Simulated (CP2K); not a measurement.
# TiMo in CP2K: a series of runs

One slab, TiMo, is run at these levels: PW91, AM05, vdW-DF-cx; tasks: work function.

Everything below comes from runs of CP2K 2026.2. Logs are shortened: lines on timing, memory, paths and dates and some standing lists are left out, and cuts for length are marked.

## 1. Starting point

The cell holds a slab with vacuum, 6 atoms: a = 2.848 Å, b = 2.848 Å, c = 25.627 Å, α = 90.00°, β = 90.00°, γ = 111.95°.

## 2. Work function, PW91

The input, timo_workfunction.inp:

```
&GLOBAL
  PROJECT timo_workfunction
  RUN_TYPE ENERGY_FORCE
  PRINT_LEVEL LOW
&END GLOBAL
&FORCE_EVAL
  METHOD QS
  &DFT
    BASIS_SET_FILE_NAME BASIS_MOLOPT_UZH
    POTENTIAL_FILE_NAME POTENTIAL_UZH
    &MGRID
      CUTOFF 675
      REL_CUTOFF 60
      NGRIDS 4
    &END MGRID
    &QS
      METHOD GPW
      EPS_DEFAULT 1.0E-9
    &END QS
    &KPOINTS
      SCHEME MONKHORST-PACK 8 8 1
      GAMMA_CENTERED T
      SYMMETRY T
      SYMMETRY_BACKEND SPGLIB
    &END KPOINTS
    &SCF
      SCF_GUESS ATOMIC
      EPS_SCF 1.0E-6
      MAX_SCF 100
      ADDED_MOS 36
      CHOLESKY OFF
      EPS_EIGVAL 1.0E-7
      &DIAGONALIZATION ON
        ALGORITHM STANDARD
      &END DIAGONALIZATION
      &MIXING ON
        METHOD BROYDEN_MIXING
        ALPHA 0.2
        BETA 1.5
        NBUFFER 8
      &END MIXING
      &SMEAR ON
        METHOD FERMI_DIRAC
        ELECTRONIC_TEMPERATURE [K] 580.226
      &END SMEAR
    &END SCF
    &XC
      &XC_FUNCTIONAL
        &GGA_X_PW91
        &END GGA_X_PW91
        &GGA_C_PW91
        &END GGA_C_PW91
      &END XC_FUNCTIONAL
    &END XC
    &PRINT
      &KPOINTS ON
      &END KPOINTS
      &MULLIKEN ON
      &END MULLIKEN
      &MO ON
        ENERGIES T
        OCCUPATION_NUMBERS T
        &EACH
          QS_SCF 0
        &END EACH
        ADD_LAST NUMERIC
      &END MO
      &E_DENSITY_CUBE ON
        STRIDE 1
      &END E_DENSITY_CUBE
      &V_HARTREE_CUBE ON
        STRIDE 1
      &END V_HARTREE_CUBE
      &ELF_CUBE ON
        STRIDE 1
      &END ELF_CUBE
    &END PRINT
  &END DFT
  &SUBSYS
    &CELL
      ABC 2.8479936316 2.8479936316 25.6268037585
      ALPHA_BETA_GAMMA 90.0000000000 90.0000000000 111.9517427391
      PERIODIC XYZ
    &END CELL
    &COORD
      SCALED
      Ti  0.5000000000 0.5000000000 0.2926623262
      Mo  0.0000000000 0.0000000000 0.3755973957
      Ti  0.5000000000 0.5000000000 0.4585324652
      Mo  0.0000000000 0.0000000000 0.5414675348
      Ti  0.5000000000 0.5000000000 0.6244026043
      Mo  0.0000000000 0.0000000000 0.7073376738
    &END COORD
    &KIND Ti
      BASIS_SET DZVP-MOLOPT-PBE-GTH-q12
      POTENTIAL GTH-PBE-q12
    &END KIND
    &KIND Mo
      BASIS_SET DZVP-MOLOPT-PBE-GTH-q14
      POTENTIAL GTH-PBE-q14
    &END KIND
    &PRINT
      &ATOMIC_COORDINATES ON
      &END ATOMIC_COORDINATES
      &CELL ON
      &END CELL
    &END PRINT
  &END SUBSYS
  &PRINT
    &FORCES ON
    &END FORCES
  &END PRINT
&END FORCE_EVAL
```

Potentials or basis: POTENTIAL_UZH Ti GTH-PBE-q12, Mo GTH-PBE-q14; DZVP-MOLOPT-PBE-GTH basis.

Started as:

```bash
> OMP_NUM_THREADS=1 mpirun -n 4 cp2k.psmp -i timo_workfunction.inp -o timo_workfunction.out
```

timo_workfunction.out:

```text

 CP2K| version string:                                       CP2K version 2026.2
 CP2K| Input file name                                     timo_workfunction.inp

 GLOBAL| Force Environment number                                              1
 GLOBAL| Basis set file name                                    BASIS_MOLOPT_UZH
 GLOBAL| Potential file name                                       POTENTIAL_UZH
 GLOBAL| MM Potential file name                                     MM_POTENTIAL
 GLOBAL| Coordinate file name                                      __STD_INPUT__
 GLOBAL| Method name                                                        CP2K
 GLOBAL| Project name                                          timo_workfunction
 GLOBAL| Run type                                                   ENERGY_FORCE
 GLOBAL| FFT library                                                       FFTW3
 GLOBAL| Diagonalization library                                       ScaLAPACK
 GLOBAL| Cholesky decomposition library                                ScaLAPACK
 GLOBAL| DGEMM library                                                      BLAS
 GLOBAL| Direct generalized diagonalization requested                          F
 GLOBAL| Matrix multiplication library                                 ScaLAPACK
 GLOBAL| Global print level                                                  LOW
 GLOBAL| Total number of message passing processes                             4
 GLOBAL| Number of threads for this process                                    1
 GLOBAL| CPU model name           Intel(R) Xeon(R) Platinum 8259CL CPU @ 2.50GHz

 CELL| Volume [angstrom^3]:                                           192.790637
 CELL| Vector a [angstrom]:       2.848     0.000     0.000   |a| =     2.847994
 CELL| Vector b [angstrom]:      -1.065     2.642     0.000   |b| =     2.847994
 CELL| Vector c [angstrom]:       0.000     0.000    25.627   |c| =    25.626804
 CELL| Angle (b,c), alpha [degree]:                                    90.000000
 CELL| Angle (a,c), beta  [degree]:                                    90.000000
 CELL| Angle (a,b), gamma [degree]:                                   111.951743
 CELL| Numerically orthorhombic:                                              NO
 CELL| Periodicity                                                           XYZ

 CELL_REF| Volume [angstrom^3]:                                       192.790637
 CELL_REF| Vector a [angstrom     2.848     0.000     0.000   |a| =     2.847994
 CELL_REF| Vector b [angstrom    -1.065     2.642     0.000   |b| =     2.847994
 CELL_REF| Vector c [angstrom     0.000     0.000    25.627   |c| =    25.626804
 CELL_REF| Angle (b,c), alpha [degree]:                                90.000000
 CELL_REF| Angle (a,c), beta  [degree]:                                90.000000
 CELL_REF| Angle (a,b), gamma [degree]:                               111.951743
 CELL_REF| Numerically orthorhombic:                                          NO
 CELL_REF| Periodicity                                                       XYZ
[... 9 lines left out ...]
 TOTAL NUMBERS AND MAXIMUM NUMBERS

  Total number of            - Atomic kinds:                                   2
                             - Atoms:                                          6
                             - Shell sets:                                     6
                             - Shells:                                        48
                             - Primitive Cartesian functions:                 36
                             - Cartesian basis functions:                    186
                             - Spherical basis functions:                    156

  Maximum angular momentum of- Orbital basis functions:                        3
                             - Local part of the GTH pseudopotential:          2
                             - Non-local part of the GTH pseudopotential:      4

 MODULE QUICKSTEP: ATOMIC COORDINATES IN ANGSTROM

   Atom Kind Element         X             Y             Z       Z(eff)     Mass
      1    1 Ti   22      0.891670      1.320756      7.500000  12.0000  47.8670
      2    2 Mo   42      0.000000      0.000000      9.625361  14.0000  95.9600
      3    1 Ti   22      0.891670      1.320756     11.750722  12.0000  47.8670
      4    2 Mo   42      0.000000      0.000000     13.876082  14.0000  95.9600
      5    1 Ti   22      0.891670      1.320756     16.001443  12.0000  47.8670
      6    2 Mo   42      0.000000      0.000000     18.126804  14.0000  95.9600

 SCF PARAMETERS         Density guess:                                    ATOMIC
                        --------------------------------------------------------
                        max_scf:                                             100
[... 7 lines left out ...]
                        --------------------------------------------------------
                        level_shift [a.u.]:                             0.000000
                        added MOs                                        36    0
                        --------------------------------------------------------
                        Mixing method:                            BROYDEN_MIXING
[... 11 lines left out ...]
 *******************************************************************************
 BRILLOUIN| K-point scheme                                        Monkhorst-Pack
 BRILLOUIN| K-Point grid                                             8    8    1
 BRILLOUIN| Gamma-centered k-point mesh                                     ON
 BRILLOUIN| K-point symmetry accuracy                               0.100000E-05
 BRILLOUIN| K-Point point group symmetrization                                ON
 BRILLOUIN| Symmetry backend                                             SPGLIB
 BRILLOUIN| Symmetry reduction method                                    SPGLIB
 BRILLOUIN| Wavefunction type                                            COMPLEX
 BRILLOUIN| List of Kpoints [2 Pi/Bohr]                                       21
 BRILLOUIN| Number           Weight            X              Y              Z
 BRILLOUIN|     1           0.03125       -0.37500       -0.37500        0.00000
 BRILLOUIN|     2           0.06250       -0.37500       -0.25000        0.00000
 BRILLOUIN|     3           0.06250       -0.37500       -0.12500        0.00000
 BRILLOUIN|     4           0.06250       -0.37500        0.00000        0.00000
 BRILLOUIN|     5           0.06250       -0.37500        0.12500        0.00000
 BRILLOUIN|     6           0.06250       -0.37500        0.25000        0.00000
[... 13 lines left out ...]
 BRILLOUIN|    20           0.03125        0.00000        0.50000        0.00000
 BRILLOUIN|    21           0.01562        0.50000        0.50000        0.00000
 *******************************************************************************

 Extrapolation method: initial_guess

 Number of electrons:                                                         78
 Number of occupied orbitals:                                                 39
 Number of molecular orbitals:                                                75

 Number of orbital functions:                                                156
 Number of independent orbital functions:                                    156

 SCF WAVEFUNCTION OPTIMIZATION

  Step     Update method      Time    Convergence         Total energy    Change
  ------------------------------------------------------------------------------
     1 NoMix/Diag. 0.20E+00    2.5     1.10610735      -379.6006205455 -3.80E+02
     2 Broy./Diag. 0.20E+00    4.2     0.85895003      -379.6154465548 -1.48E-02
     3 Broy./Diag. 0.20E+00    3.7     0.62092991      -383.8625516209 -4.25E+00
     4 Broy./Diag. 0.20E+00    3.3     0.46324020      -383.0801756935  7.82E-01
     5 Broy./Diag. 0.20E+00    3.2     0.11269559      -382.9627566319  1.17E-01
     6 Broy./Diag. 0.20E+00    3.1     0.09770017      -380.8391501438  2.12E+00
     7 Broy./Diag. 0.20E+00    3.2     0.07837290      -378.6538772838  2.19E+00
     8 Broy./Diag. 0.20E+00    3.3     0.01976263      -377.8965553006  7.57E-01
     9 Broy./Diag. 0.20E+00    3.2     0.02479549      -377.6653672007  2.31E-01
    10 Broy./Diag. 0.20E+00    3.1     0.00894522      -377.7141611580 -4.88E-02
    11 Broy./Diag. 0.20E+00    3.1     0.00235115      -377.7928921935 -7.87E-02
[... 23 lines left out ...]
    35 Broy./Diag. 0.20E+00    3.1     0.00001146      -377.8040107677  1.43E-05
    36 Broy./Diag. 0.20E+00    3.1     0.00001797      -377.8040982844 -8.75E-05
    37 Broy./Diag. 0.20E+00    3.1     0.00000785      -377.8042127264 -1.14E-04
    38 Broy./Diag. 0.20E+00    3.0     0.00001167      -377.8042285022 -1.58E-05
    39 Broy./Diag. 0.20E+00    3.0     0.00001869      -377.8041406122  8.79E-05
    40 Broy./Diag. 0.20E+00    3.1     0.00000681      -377.8040933906  4.72E-05
    41 Broy./Diag. 0.20E+00    3.0     0.00000709      -377.8040976918 -4.30E-06
    42 Broy./Diag. 0.20E+00    3.1     0.00000397      -377.8041158687 -1.82E-05
    43 Broy./Diag. 0.20E+00    3.0     0.00000314      -377.8041330302 -1.72E-05
    44 Broy./Diag. 0.20E+00    3.0     0.00000098      -377.8041288083  4.22E-06

  *** SCF run converged in    44 steps ***

  Electronic density on regular grids:        -77.9999999698        0.0000000302
  Core density on regular grids:               77.9999999664       -0.0000000336
  Total charge density on r-space grids:       -0.0000000034
  Total charge density g-space grids:          -0.0000000034

  Overlap energy of the core charge distribution:               0.00000000000000
  Self energy of the core charge distribution:               -703.22725126543287
  Core Hamiltonian energy:                                    168.59974157617208
  Hartree energy:                                             202.61519520384650
  Exchange-correlation energy:                                -45.78937118555329
  Electronic entropic energy:                                  -0.00244313666139
  Fermi energy:                                                 0.18297409701803

  Total energy:                                              -377.80412880828288
  Total energy (extrapolated to T->0):                       -377.80290723995216

 MO| EIGENVALUES AND OCCUPATION NUMBERS FOR K POINT 1
 MO|
 MO|  Index      Eigenvalue [a.u.]        Eigenvalue [eV]             Occupation
 MO|      1              -2.030457             -55.251531               2.000000
 MO|      2              -2.026860             -55.153678               2.000000
 MO|      3              -2.023786             -55.070023               2.000000
 MO|      4              -1.897467             -51.632712               2.000000
 MO|      5              -1.883865             -51.262576               2.000000
 MO|      6              -1.881448             -51.196793               2.000000
[... 1120 lines left out ...]
 MO|     74               0.765285              20.824464               0.000000
 MO|     75               0.792714              21.570849               0.000000
 MO| Sum:                                                              78.832568
 MO| E(Fermi):            0.182974 a.u.          4.978978 eV

 [... the levels of further k-points ...]

 The electron density is written in Cube    file format to the file:

 timo_workfunction-ELECTRON_DENSITY-1_0.cube

 !-----------------------------------------------------------------------------!
                     Mulliken Population Analysis

 #  Atom  Element  Kind  Atomic population                           Net charge
       1     Ti       1         11.981091                              0.018909
       2     Mo       2         14.062625                             -0.062625
       3     Ti       1         11.910266                              0.089734
       4     Mo       2         14.090264                             -0.090264
       5     Ti       1         11.890603                              0.109397
       6     Mo       2         14.065151                             -0.065151
 # Total charge                             78.000000                 -0.000000

 !-----------------------------------------------------------------------------!

               ----- ELF is computed on the real space grid -----

 ELF is written in Cube    file format to the file:

 timo_workfunction-ELF_S1-1_0.cube

 ENERGY| Total FORCE_EVAL ( QS ) energy [hartree]           -377.804116756384815

 FORCES| Atomic forces [hartree/bohr]
 FORCES|   Atom     x               y               z               |f|
 FORCES|      1 -6.21587375E-15 -8.83625126E-15  1.05149554E-02   1.05149554E-02
 FORCES|      2  4.42532523E-15 -6.04755128E-15 -1.34262637E-02   1.34262637E-02
 FORCES|      3 -4.90513493E-15  4.14515380E-16  2.92211916E-03   2.92211916E-03
 FORCES|      4  9.18548605E-15  1.11142414E-15 -3.67780867E-03   3.67780867E-03
 FORCES|      5 -2.57135744E-15 -6.37511042E-15  6.60927489E-03   6.60927489E-03
 FORCES|      6  1.34547205E-14 -4.52797104E-15 -4.25606805E-03   4.25606805E-03
 FORCES| Sum     1.33731657E-14 -2.42609445E-14 -1.31379093E-03
 FORCES| Total atomic force                                       1.31379093E-03
```

It took 2.7 min on 4 MPI ranks of Intel Xeon Platinum 8259CL at 2.50GHz (Skylake/Cascade Lake), shared host.

What came out:

```
Free energy                     : -10280.5728 eV
Band gap on the k mesh          : none (metal or under the smearing width)
Mulliken charges                : Ti +0.02, +0.09, +0.11; Mo -0.06, -0.09, -0.07 e
Work function of the upper face : 4.32 eV
Work function of the lower face : 4.28 eV
```

Levels at points of the mesh, in eV from the Fermi level:
| k point | band 35 | band 36 | band 37 | band 38 | band 39 | band 40 | band 41 | band 42 | band 43 | band 44 |
| --- | --- | --- | --- | --- | --- | --- | --- | --- | --- | --- |
| (0.00, 0.00, 0.00) | -0.30 | -0.18 | 0.01 | 0.10 | 0.27 | 0.31 | 0.65 | 0.69 | 0.97 | 1.19 |
| (0.00, 0.50, 0.00) | -0.97 | -0.94 | -0.25 | 0.18 | 0.57 | 0.79 | 1.43 | 1.77 | 1.91 | 2.18 |
| (0.50, 0.50, 0.00) | -1.05 | -0.88 | -0.08 | 0.05 | 1.28 | 1.53 | 1.62 | 1.94 | 2.00 | 2.06 |

Caveat: Mulliken charges move with the basis; the two faces differ and no dipole correction was set, so the vacuum level slopes; the basis of atomic orbitals isn't converged, which shifts pressures, moduli and gaps.

(Part 1 of 2 ends here.)
